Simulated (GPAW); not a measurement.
Wanted: an ASE script for a GPAW 26.7.0 run.

```yaml
Task: relaxation of cell and atoms
Functional: PBEsol
Dispersion: D3(BJ)
Potentials_or_basis: PAW data sets generated in the run's folder for this functional
Cutoff: 600 eV
Basis: pw
k_mesh: 8 × 8 × 8
Occupations: fermi-dirac, width 0.05 eV
Spin: no spin polarisation
Maxiter: 150
Optimizer: BFGS
Fmax: 0.05 eV/Å
Max_steps: 100
Convergence: density=1e-05 forces=0.0001
```

The structure of GaP lies in GaP.xyz:

```xyz
2
Lattice="0.0000000000 2.7252500000 2.7252500000 2.7252500000 0.0000000000 2.7252500000 2.7252500000 2.7252500000 0.0000000000" Properties=species:S:1:pos:R:3 pbc="T T T"
Ga     0.0000000000      0.0000000000      0.0000000000
P      4.0878750000      4.0878750000      4.0878750000
```

These files were run (other wordings do the same):

run.py

```python
from ase.calculators.mixing import SumCalculator
from ase.filters import FrechetCellFilter
from ase.io import read, write
from ase.optimize import BFGS
from dftd3.ase import DFTD3
from gpaw import GPAW, PW, setup_paths

setup_paths.insert(0, '.')

atoms = read('GaP.xyz')

calc = GPAW(mode=PW(600),
            xc='PBEsol',
            kpts={'size': (8, 8, 8), 'gamma': True},
            occupations={'name': 'fermi-dirac', 'width': 0.05},
            nbands=11,
            convergence={'density': 1e-05, 'forces': 0.0001},
            maxiter=150,
            txt='gpaw.txt')
atoms.calc = SumCalculator([calc, DFTD3(method='pbesol', damping='d3bj')])
opt = BFGS(FrechetCellFilter(atoms), trajectory='relax.traj', logfile='-')
done = opt.run(fmax=0.05, steps=100)
calc.write('gs.gpw')
write('result.traj', atoms)
print('Converged:', done)
print('Cell:', atoms.cell.cellpar().round(4))
print('Volume:', round(atoms.get_volume(), 4))
print(atoms.get_scaled_positions().round(5))
```

Potentials or basis: PAW data sets generated in the run's folder for this functional, pw.

Command:

```sh
$ gpaw-setup -f PBEsol Ga P
$ OMP_NUM_THREADS=1 python run.py
```

It gave:

```yaml
Relaxed_volume: 20.09 Å³/atom
Relaxed_cell: a = 3.845 Å, b = 3.845 Å, c = 3.845 Å, α = 60.00°, β = 60.00°, γ = 60.00°
Space_group_after_relaxing_to_0.05_Å: F-43m (No. 216)
Energy_gained_by_relaxing: 0.3 meV/atom
Ionic_steps: 3
Pressure_after_relaxing: 0.0 GPa
Band_gap_on_the_k_mesh: 1.51 eV, indirect (least direct gap 1.87 eV)
Dispersion_energy_per_atom: -0.283 eV
```

Caveat: the data sets keep Ga 3d, Li 1s and Be 1s frozen, and some such compounds lay over 1.5 % in volume off other programs; the real-space grid changes only in steps as the cell moves.

Wall time 30 s on 1 thread of Arm Neoverse V1, on a shared host, peak memory 0.17 GiB.
